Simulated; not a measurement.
# LaTe (Fm-3m): elastic constants with LDA

Aim: the elastic constants of LaTe with LDA.

Everything below comes from runs of the program. Logs are shortened: lines on timing, memory, paths and dates and some standing lists are left out, and cuts for length are marked.

### 1 Starting point

The structure is cubic, space group Fm-3m (No. 225). Conventional cell: a = 6.436 Å, b = 6.436 Å, c = 6.436 Å, α = 90.00°, β = 90.00°, γ = 90.00°. La (site symmetry m-3m) has 6 Te at 3.22 Å as nearest neighbours. Around Te (site symmetry m-3m) lie 6 La at 3.22 Å.

### 2 Elastic constants, LDA, collinear spin, ferromagnetic start

File input.yaml:

```yaml
crystal:
  lattice:
    - [0.0, 3.218, 3.218]
    - [3.218, 0.0, 3.218]
    - [3.218, 3.218, 0.0]
  atoms:
    - { symbol: La, position_ang: [0.0, 0.0, 0.0], spin: 0.5 }
    - { symbol: Te, position_ang: [3.218, 3.218, 3.218] }
kpoints:
  mp_grid: { grid: [5, 5, 5] }
scf:
  occupations: { method: fermi_dirac, width: 0.01 }
hamiltonian:
  xc: lda
  pseudopotentials:
    kind: all_electron
    lapw: { basis_error: 0.001, small_component_spin: dirac_moment }
magnetization:
  spin_polarized: true
output:
  forces: true
  stress: true
elastic:
  mode: clamped_ion
  stencil: two_point
```

Potentials or basis: all-electron LAPW, Dirac moment of small components.

Run with:

```sh
dft run input.yaml --threads 2 --pin off --max-ram 5120MiB --backend cpu --events-out ev --progress --plain --runs-dir out
```

The program printed:

```text
Warning: RAYON_NUM_THREADS=2 ignored (pool sized by the plan → 2); use --threads N
LAPW: plane waves up to 6.775 Å⁻¹, error target 1.0e-3 eV per atom; small_component_spin dirac_moment; Te in spheres of 1.591 Å, 24 of its electrons in bands, Dirac shells []; La in spheres of 1.530 Å, 29 of its electrons in bands, Dirac shells [] (how accurate: hamiltonian.pseudopotentials.lapw.basis_error, Limitations)
Engine: dft, x86_64-unknown-linux-gnu
Pseudopotentials: kind: all_electron
Pseudopotential: La, LAPW, valence charge 29, lapw/all_electron/scalar/gaussian/La, Koelling and Harmon's equation, gaussian nucleus
Pseudopotential: Te, LAPW, valence charge 24, lapw/all_electron/scalar/gaussian/Te, Koelling and Harmon's equation, gaussian nucleus
Functional definition: SPW92
  exchange = slater_x
  correlation = pw_c
Crystal: 2 atoms, lattice volume = 66.648 Å³
Basis set: ecut = 174.87349592445136 eV, 339 PW (Γ), exchange–correlation at level 2
Bands: 33, of which v1, the nominal top of the filled ones, is band 27 counted from 1 (26 counted from 0)
Symmetry: 48 space group operations
Space group: Fm-3m (ITA 225), of the structure as read, at distance tolerance 4.1e-5 Å
Magnetic group: BNS 225.116 (UNI 1618), of the structure as read, at distance tolerance 4.1e-5 Å
k-points: 10 of 125
Non-local potential: La, projectors of the file, none
Non-local potential: Te, projectors of the file, none
Initial density: superposition of atomic densities (chi_scale 0.1, normalization cell, long waves kept (reshape's long-wave potential 0.00 eV rms))
Starting moments: Σ|m| = 0.5 μB on 1 of 2 sites
Initial wavefunctions: plane waves of lowest kinetic energy (no species holds an atomic orbital)
Functional: x = slater, c = lda
SCF 1 converged in 11 iterations: F = -415669.425656 eV  dr2 = 2.53e-14
a single point of the input's cell can leave the moments in the input for a lower state (scf.lower_state_search): this run first made a single point of its cell. This run's own SCFs start from the density of the state that the single point found, with the moments in the input. The single point stayed on the moments in the input.
Initial density: read from a saved state, or passed on in memory by an earlier SCF of this step, an earlier step, the calling program or the single point that the run made first
Stability of the state it starts from, as read at its close in the collinear treatment: not read negative (Ritz values of 1 − χ₀K, real part plus size of imaginary part, from 0.54 to 0.63, by its mixing steps under the symmetry group of the SCF that read it); its run was given moments
Starting moments: Σ|m| = 0.5 μB on 1 of 2 sites; this step starts from the density that it was given
iter 1 solved again at ethr=7.47e-9 eV; its pass at ethr=1.00e-1 eV (dr2=3.96e-6 eV) is discarded
SCF iter   1: F=—  HF=-415669.425656 eV  |F-HF|=—  |Δ(HF+E_count)|=         —  Δρ=3.53e-8 (↑3.53e-8 ↓3.11e-8)  dr2=3.64e-12  dr2_m=1.42e-13  M=0.206 μB ∫|m|=0.206 μB  β_m=0.65  ethr=7.47e-9  ⟨swp⟩=6.0  Hψ=5959  notcnv=0
preconditioner: auto → none  [insulator: Δε(μ)=0.040 eV  Ē_g=11.072 eV  σ=0.010 eV  W_gap=0.69  n_scr=14 (ndim 8)  ℏωp=17.6 eV  f_vac=0.011  D(μ)=3.12/eV (n_scr^D=26)  ε∞_Penn≈3.5]
SCF iter   2: F=—  HF=-415669.425656 eV  |F-HF|=—  |Δ(HF+E_count)|=   1.04e-8  Δρ=4.98e-8 (↑4.98e-8 ↓3.32e-8)  dr2=5.77e-12  dr2_m=4.01e-13  M=0.206 μB ∫|m|=0.206 μB  β_m=0.30  ethr=6.97e-12 (applied; sched 1.00e-12)  ⟨swp⟩=4.0  Hψ=2479  notcnv=0
SCF iter   3: F=—  HF=-415669.425656 eV  |F-HF|=—  |Δ(HF+E_count)|=  5.82e-11  Δρ=2.46e-8 (↑2.46e-8 ↓2.21e-8)  dr2=6.46e-13  dr2_m=2.16e-13  M=0.206 μB ∫|m|=0.206 μB  β_m=0.65  ethr=5.56e-12 (applied; sched 1.00e-12)  ⟨swp⟩=2.0  Hψ=1998  notcnv=0
SCF iter   4: F=—  HF=-415669.425656 eV  |F-HF|=—  |Δ(HF+E_count)|=  5.82e-11  Δρ=1.44e-8 (↑1.44e-8 ↓1.15e-8)  dr2=1.32e-13  dr2_m=8.57e-14  M=0.206 μB ∫|m|=0.206 μB  β_m=0.82  ethr=5.56e-12 (applied; sched 1.00e-12)  ⟨swp⟩=2.0  Hψ=1998  notcnv=0
SCF iter   5: F=—  HF=-415669.425656 eV  |F-HF|=—  |Δ(HF+E_count)|=  1.16e-10  Δρ=9.51e-9 (↑9.51e-9 ↓8.62e-9)  dr2=3.94e-13  dr2_m=3.86e-16  M=0.206 μB ∫|m|=0.206 μB  β_m=0.70  ethr=5.56e-12 (applied; sched 1.00e-12)  ⟨swp⟩=2.0  Hψ=1998  notcnv=0
SCF iter   6: F=—  HF=-415669.425656 eV  |F-HF|=—  |Δ(HF+E_count)|=  2.33e-10  Δρ=8.78e-9 (↑8.78e-9 ↓7.27e-9)  dr2=2.53e-13  dr2_m=9.94e-16  M=0.206 μB ∫|m|=0.206 μB  β_m=0.79  ethr=5.56e-12 (applied; sched 1.00e-12)  ⟨swp⟩=2.0  Hψ=1998  notcnv=0
SCF iter   7: F=—  HF=-415669.425656 eV  |F-HF|=—  |Δ(HF+E_count)|=  2.91e-10  Δρ=6.33e-9 (↑6.33e-9 ↓5.35e-9)  dr2=1.21e-13  dr2_m=7.63e-16  M=0.206 μB ∫|m|=0.206 μB  β_m=0.85  ethr=5.56e-12 (applied; sched 1.00e-12)  ⟨swp⟩=2.0  Hψ=1998  notcnv=0
SCF iter   8: F=—  HF=-415669.425656 eV  |F-HF|=—  |Δ(HF+E_count)|=  5.24e-10  Δρ=3.89e-9 (↑3.89e-9 ↓3.42e-9)  dr2=4.83e-14  dr2_m=5.41e-17  M=0.206 μB ∫|m|=0.206 μB  β_m=0.93  ethr=5.56e-12 (applied; sched 1.00e-12)  ⟨swp⟩=2.0  Hψ=1998  notcnv=0
SCF iter   9: F=-415669.425656 eV  HF=-415669.425656 eV  |F-HF|=2.33e-10  |Δ(HF+E_count)|=  2.33e-10  Δρ=8.90e-10 (↑8.90e-10 ↓7.87e-10)  dr2=2.63e-15  dr2_m=2.68e-18  M=0.206 μB ∫|m|=0.206 μB  ethr=5.56e-12 (applied; sched 1.00e-12)  ⟨swp⟩=2.0  Hψ=1998  notcnv=0
SCF 2 converged in 9 iterations: F = -415669.425656 eV  dr2 = 2.63e-15
Crystal: 2 atoms, lattice volume = 66.515 Å³
Basis set: ecut = 175.10704988557987 eV, 339 PW (Γ), exchange–correlation at level 2
Symmetry: 16 space group operations
k-points: 18 of 125
Initial density: handed on by an earlier stage of this run
[... 60 lines left out ...]
SCF iter   9: F=-415669.425653 eV  HF=-415669.425653 eV  |F-HF|=4.07e-10  |Δ(HF+E_count)|=  1.75e-10  Δρ=2.85e-9 (↑2.85e-9 ↓2.65e-9)  dr2=5.70e-15  dr2_m=3.25e-15  M=0.205 μB ∫|m|=0.205 μB  ethr=5.56e-12 (applied; sched 1.00e-12)  ⟨swp⟩=2.0  Hψ=5386  notcnv=0
SCF 6 converged in 9 iterations: F = -415669.425653 eV  dr2 = 5.70e-15
SCF converged after 9 iterations
Magnetization: 0.2058 μB (26.6029 up, 26.3971 down)
Absolute magnetization: 0.2058 μB (∫|ρ↑−ρ↓|)
Spin contamination: 0.0000 ħ² per cell (⟨S²⟩ above its minimum at these occupations)
Per-site moments (μB) at R_I (Å): [(0.093942160135434, 1.5302996923771521), (0.025322513227589383, 1.591160261109469)]
Free energy (F): -415669.425656 eV
Harris-Foulkes:  -415669.425656 eV  (|F-HF|=2.33e-10)
Internal energy: -415669.424499 eV  (E = F + TS)
E sigma→0 (E₀):  -415669.425077 eV
Entropy (-TS):   -0.001157 eV (-0.578 meV/atom)
Fermi energy:    13.971772 eV
--- Per-component energies (eV) ---
  E_band       = -3478.612044
  E_kinetic    = 441622.835950
  E_xc         = -10013.269177
  E_electrostatic = -847278.991272  (all electrons and nuclei)
  E_smearing   = -0.001157  (= −TS)
  E_closure    = 0.000000  (closes the sum)
  E_atoms      = -415656.869405  (free atoms, spherical and without spin; not in F)
  Σ components = -415669.425656   (vs F -415669.425656, Δ=0.00e0)
  Basis errors (estimates in eV, not in F): energy 3.6e-4 per atom: plane waves 3.5e-4 (2.0e-4 summed), levels above the bands 1.7e-61, relativity 5.0e-9, radial functions 1.2e-5, core shells 4.8e-11; eigenvalues (radial functions only) 4.9e-7; not estimated: angular momenta, meshes, grids; target (lapw.basis_error) 1.0e-3; muffin-tin radii Te 1.591 Å, La 1.530 Å
--- Forces (eV/Å), atoms counted from 1 ---
  atom   1  La    -0.00000000    -0.00000000     0.00000000
  atom   2  Te    -0.00000000    -0.00000000     0.00000000
  max |Σ_I F_I| component: 9.53e-31 eV/Å
--- Stress (GPa, compression-positive) ---
       -2.562976       0.000000      -0.000000
        0.000000      -2.562976       0.000000
       -0.000000       0.000000      -2.562976
  P = ⅓ Tr σ = -2.5630 GPa (-25.630 kbar)
--- Band table (eV; the first three rows and the last of 20) ---
  k-point 0 ↑: bands = ["-245.3140", "-179.1880", "-179.1880", "-179.1880", "-145.4953", "-95.7158", "-95.7158", "-95.7158", "-83.5704", "-83.5704", "-83.5704", "-83.5647", "-83.5647", "-23.3399", "-23.3399", "-23.3165", "-23.3165", "-23.3165", "-19.5049", "-3.1167", "-3.1167", "-3.1167", "1.5597", "11.6436", "11.6436", "11.6436", "13.9092", "13.9092", "13.9092", "14.5999", "14.5999", "14.9012", "15.3306"]
  k-point 1 ↑: bands = ["-245.3140", "-179.1880", "-179.1880", "-179.1880", "-145.4953", "-95.7158", "-95.7158", "-95.7158", "-83.5704", "-83.5704", "-83.5704", "-83.5647", "-83.5647", "-23.3400", "-23.3400", "-23.3164", "-23.3164", "-23.3164", "-19.4971", "-3.3011", "-3.1207", "-3.1207", "1.9324", "10.3113", "10.9045", "10.9045", "13.9854", "14.3378", "14.3378", "15.0740", "15.0740", "15.1580", "15.3351"]
  k-point 2 ↑: bands = ["-245.3140", "-179.1880", "-179.1880", "-179.1880", "-145.4953", "-95.7158", "-95.7158", "-95.7158", "-83.5704", "-83.5704", "-83.5704", "-83.5647", "-83.5647", "-23.3402", "-23.3402", "-23.3163", "-23.3161", "-23.3161", "-19.4845", "-3.5634", "-3.1271", "-3.1271", "2.5524", "8.9054", "10.1602", "10.1602", "14.4967", "14.9374", "14.9374", "15.2030", "15.2030", "15.2911", "15.3425"]
  k-point 9 ↓: bands = ["-245.2883", "-179.1620", "-179.1620", "-179.1620", "-145.4934", "-95.7138", "-95.7138", "-95.7138", "-83.5440", "-83.5440", "-83.5440", "-83.5373", "-83.5373", "-23.3396", "-23.3374", "-23.3135", "-23.3131", "-23.3128", "-19.4306", "-3.3607", "-3.2322", "-3.1637", "2.2561", "9.7647", "10.3846", "10.6288", "14.0047", "14.8320", "15.1376", "15.1428", "15.2204", "15.3251", "15.3335"]
--- Elastic constants: 2 strain directions × 2 members + reference (group order 48) ---
  dense FFT box of the reference and of every strained cell: 20×20×20
  strains applied: 11, 23; error gains: componentwise 1.00 (the most a stress slope's error grows in a printed constant), spectral 1.73 (1 for all six strains in a standard setting)
  C = ∂σ_k/∂η_j (tension-positive GPa; Voigt order 11 22 33 23 13 12):
       116.344     22.235     22.235      0.000      0.000     -0.000
        22.235    116.344     22.235     -0.000     -0.000      0.000
        22.235     22.235    116.344     -0.000     -0.000      0.000
         0.000     -0.000     -0.000      3.793      0.000     -0.000
         0.000     -0.000      0.000     -0.000      3.793      0.000
         0.000     -0.000     -0.000     -0.000     -0.000      3.793
  reference stress σ⁰ (GPa):      2.563      2.563      2.563     -0.000      0.000     -0.000
  no Pulay correction (none for the plane-wave cutoff is built on LAPW): the batch's stresses and constants are at fixed plane waves
  C* (energy form; C + prestress term) asymmetry max|C*_kj − C*_jk| = 3.553e-15 GPa — a small one proves nothing (zero by symmetry where the batch's group is 432, −43m or m−3m); a large one is finite-difference/SCF noise where every solve meets its electron count
  moduli (Voigt/Reuss/Hill, GPa): K = 53.60/53.60/53.60   G = 21.10/6.00/13.55   E = 37.49   ν = 0.383
  mechanically stable: yes (min eigenvalue of sym C = 3.79 GPa)
  where every solve meets its electron count the energy-path curvature estimates C_jj along a normal strain and C_jj − ¼(σ⁰_aa + σ⁰_bb) along a shear (ab), closely only under elastic.basis: deformed
  strain η (Voigt 11):  stress-route row diagonal C_11 = 116.34 GPa, energy-path curvature d²(F+E_count)/dδ²/Ω₀ = 117.19 GPa
         δ    σ_11 (GPa)             F (eV)   n_scf  n_hpsi   n_pw
    -2.000e-3       2.3283     -415669.4276897      10   46541    359
     2.000e-3       2.7937     -415669.4234263      12   53146    359
  strain η (Voigt 23):  stress-route row diagonal C_44 = 3.79 GPa, energy-path curvature d²(F+E_count)/dδ²/Ω₀ = 2.44 GPa
         δ    σ_23 (GPa)             F (eV)   n_scf  n_hpsi   n_pw
    -2.000e-3      -0.0076     -415669.4256535       9   64737    359
     2.000e-3       0.0076     -415669.4256535       9   64796    359
```

Run time: 47 s. Hardware: 2 threads of Intel Xeon Platinum 8259CL at 2.50GHz (Skylake/Cascade Lake), shared host; peak memory 0.49 GiB.

Results:

* Free energy: -415669.4257 eV
* Pressure: -2.6 GPa
* Band gap on the k mesh: none (metal or under the smearing width)
* Net moment: 0.21 μB per cell
* Absolute moment: 0.21 μB per cell
* Site moments: La +0.09; Te +0.03 μB
* Clamped-ion elastic constants C11, C12, C44: 116, 22, 4 GPa
* Voigt bulk modulus: 54 GPa

Levels at points of the mesh, in eV from the Fermi level:
Spin up:
```csv
k point,band 23,band 24,band 25,band 26,band 27,band 28,band 29,band 30,band 31,band 32
"(0.00, 0.00, 0.00)",-12.41,-2.33,-2.33,-2.33,-0.06,-0.06,-0.06,0.63,0.63,0.93
```
Spin down:
```csv
k point,band 24,band 25,band 26,band 27,band 28,band 29
"(0.00, 0.00, 0.00)",-2.30,-2.30,-2.30,0.01,0.01,0.01
```

Elastic tensor in Voigt notation (GPa, ions clamped, in the Cartesian axes of the cell as first typed):
```
116  22  22   0   0   0
 22 116  22   0   0   0
 22  22 116   0   0   0
  0   0   0   4   0   0
  0   0   0   0   4   0
  0   0   0   0   0   4
```

Caveat: the k mesh is thin for a metal, which can move the energy by tens of meV per atom; elastic constants of metals need much finer meshes, so these are rough. Spin-orbit coupling is left out, which matters for the levels of La, Te.
